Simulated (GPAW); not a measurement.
Runs of GPAW 26.7.0 on Ge. It takes space group Fd-3m (No. 227, cubic). Conventional cell: a = 5.658 Å, b = 5.658 Å, c = 5.658 Å, α = 90.00°, β = 90.00°, γ = 90.00°. Ge (site symmetry -43m) has 4 Ge at 2.45 Å as nearest neighbours. 

| task | level | potentials or basis | cell | k mesh | cutoff (eV) | smearing | maxiter | optimizer | fmax | max steps | convergence | mesh quality | gap on the mesh (eV) | pressure (GPa) | relaxed volume (Å³/atom) |
| --- | --- | --- | --- | --- | --- | --- | --- | --- | --- | --- | --- | --- | --- | --- | --- |
| relaxation of cell and atoms | PBEsol+D3(BJ) | PAW data sets generated in the run's folder for this functional, pw | relaxed | 8 × 8 × 8 | 600 | fermi-dirac 0.05 eV | 150 | BFGS | 0.02 eV/Å | 60 | density=1e-05 forces=0.0001 | not flagged | 0.17 | 0.0 | 22.34 |
| relaxation of cell and atoms | PBEsol | PAW data sets generated in the run's folder for this functional, pw | relaxed to 2 GPa | 8 × 8 × 8 | 600 | fermi-dirac 0.05 eV | 150 | BFGS | 0.02 eV/Å | 60 | density=1e-05 forces=0.0001 | not flagged | 0.18 | 2.0 | - |
| relaxation of cell and atoms | PBEsol | PAW data sets generated in the run's folder for this functional, pw | relaxed | 8 × 8 × 8 | 600 | fermi-dirac 0.05 eV | 150 | BFGS | 0.02 eV/Å | 60 | density=1e-05 forces=0.0001 | not flagged | none | 0.0 | (b) |
| relaxation of cell and atoms | PBEsol | PAW data sets generated in the run's folder for this functional, pw | relaxed to 30 GPa | 8 × 8 × 8 | 600 | fermi-dirac 0.05 eV | 150 | BFGS | 0.02 eV/Å | 60 | density=1e-05 forces=0.0001 | not flagged | 0.09 | 30.0 | - |
| relaxation of cell and atoms | PBEsol+D3(BJ)+ATM | PAW data sets generated in the run's folder for this functional, pw | relaxed | 8 × 8 × 8 | 600 | fermi-dirac 0.05 eV | 150 | BFGS | 0.02 eV/Å | 60 | density=1e-05 forces=0.0001 | not flagged | 0.14 | 0.0 | (a) |
| single point | PBE | GPAW PAW data sets (gpaw-data 1.2.1), pw | as given | 7 × 7 × 7 | 450 | fermi-dirac 0.05 eV | 120 | - | - | - | default | not flagged | 0.09 | 3.9 | - |
| relaxation of cell and atoms | PBEsol+D3 | PAW data sets generated in the run's folder for this functional, pw | relaxed | 8 × 8 × 8 | 600 | fermi-dirac 0.05 eV | 150 | BFGS | 0.02 eV/Å | 60 | density=1e-05 forces=0.0001 | not flagged | none | 0.0 | 22.71 |
| relaxation of cell and atoms | PBEsol | PAW data sets generated in the run's folder for this functional, pw | relaxed to 20 GPa | 8 × 8 × 8 | 600 | fermi-dirac 0.05 eV | 150 | BFGS | 0.02 eV/Å | 60 | density=1e-05 forces=0.0001 | not flagged | 0.20 | 20.0 | - |
| relaxation of cell and atoms | PBEsol | PAW data sets generated in the run's folder for this functional, pw | relaxed to 10 GPa | 8 × 8 × 8 | 600 | fermi-dirac 0.05 eV | 150 | BFGS | 0.02 eV/Å | 60 | density=1e-05 forces=0.0001 | not flagged | 0.34 | 9.9 | - |
| relaxation of cell and atoms | PBEsol+D4 | PAW data sets generated in the run's folder for this functional, pw | relaxed | 8 × 8 × 8 | 600 | fermi-dirac 0.05 eV | 150 | BFGS | 0.02 eV/Å | 60 | density=1e-05 forces=0.0001 | not flagged | 0.08 | 0.0 | 22.55 |

Alike in all rows: no spin polarisation.

Question: Estimate the missing entries.

Answer: (a) 22.40; (b) 22.95.

Caveats: the real-space grid changes only in steps as the cell moves (some runs); the volume moved by over 15 % at a fixed basis, so the end points are rough (some runs); the cutoff is short for stress and forces, so pressures can be off by a GPa or more (some runs); an odd mesh through Γ misses points on the zone boundary, where band edges often lie (some runs); pairwise dispersion overbinds metals, which lowers pressure and volume (some runs).

A k mesh can miss the band edges, and the runs leave out spin-orbit coupling on Ge.

A gap of «none» marks a metal or a gap under the smearing width.

Run times: 10 timed runs behind this (inputs of 2 atoms) took 3.5 to 36 s of wall time each (median 22 s), on one thread of Arm Neoverse V2. Of these: PBE single point, 3.5 s; PBEsol+D3 cell relaxation, 20 s; PBEsol+D4 cell relaxation, 22 s; PBEsol+D3(BJ) cell relaxation, 22 s; PBEsol cell relaxation (5 runs), 22 to 36 s each. The times give a sense of scale, and aren't a controlled comparison. The hosts were shared with other jobs, which can slow a run.
